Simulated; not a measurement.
# Infrared modes and screening in CaZn₂As₂ (P-3m1)

Perturbation theory with PBEsol in a PAW code on the PBEsol cell, ground state and force constants on a 6×6×4 mesh. No spin polarisation and no zero-point or thermal motion.

The symmetry is P-3m1 (No. 164, trigonal); a = 4.120 Å, c = 6.904 Å in the conventional setting, 20.30 Å³ an atom. Ca has 6 As at 2.97 Å; Zn has 4 As at 2.50–2.58 Å; As has 4 Zn at 2.50–2.58 Å and 3 Ca at 2.97 Å.

```yaml
crystal:
  lattice:
    - [4.11984, 0.00000, 0.00000]
    - [-2.05992, 3.56789, 0.00000]
    - [0.00000, 0.00000, 6.90354]
  atoms:
    - { symbol: Ca, position: [0.00000, 0.00000, 0.00000] }
    - { symbol: Zn, position: [0.33333, 0.66667, 0.63068] }
    - { symbol: Zn, position: [0.66667, 0.33333, 0.36932] }
    - { symbol: As, position: [0.33333, 0.66667, 0.25714] }
    - { symbol: As, position: [0.66667, 0.33333, 0.74286] }
```

Optical modes without the longitudinal term:
```
ω (cm⁻¹)  degeneracy  IR intensity, summed over the level ((D/Å)²/amu)
      65           2                                              0.00
     124           1                                              0.00
     147           2                                              0.58
     166           1                                             13.76
     185           1                                              0.00
     199           2                                             23.37
     203           2                                              0.00
     214           1                                              1.88
```

The zone-centre optical frequencies run from 65 to 214 cm⁻¹, none imaginary (the rest of the zone wasn't tested). With the long-range field the highest mode reaches 241 cm⁻¹. The program warns that the force constants, and all that is formed from them, aren't settled on this k mesh. Of the real levels 4 are infrared active, the strongest at 199 cm⁻¹.

The clamped-ion dielectric constant comes out as 13.52 along x and y, 12.62 along z. With the ions relaxed, ε⁰ is 20.0 along x and y, 24.0 along z. Born charges, averaged over directions: Ca +2.71, Zn +1.85, As -3.21 e. The program notes that the ground state's band table doesn't vouch for all the bands that the response reads.

For comparison, on the r2SCAN cell the mean ε∞ is 10.8 with r2SCAN (ground state on 6×6×4; least gap 0.87 eV in its run on 12×12×4 and the special points), 13.02 with PBE (ground state on 6×6×4; least gap 0.45 eV in its run on 12×12×4 and the special points).

The runs are scalar-relativistic, without spin-orbit coupling.

Timing: 8 timed runs behind this took 8.3 s to 2.6 min of wall time each (median 19 s), on 2 threads of AMD EPYC 7R13 (Zen 3), plus one NVIDIA H100 GPU for 3 of the runs. Among them: PBE relaxation (5 atoms), 8.3 s on 2 threads; PBE band structure (5 atoms), 8.3 s on 2 threads; PBEsol relaxation (5 atoms), 10 s on 2 threads; r2SCAN single point (5 atoms), 14 s on 2 threads; r2SCAN relaxation (5 atoms), 24 s on 2 threads; PBEsol phonon run, 1.8 min on one NVIDIA H100 GPU, with 2 threads. Each time covers all that its run computed. The hosts were shared, and the program was a development build.
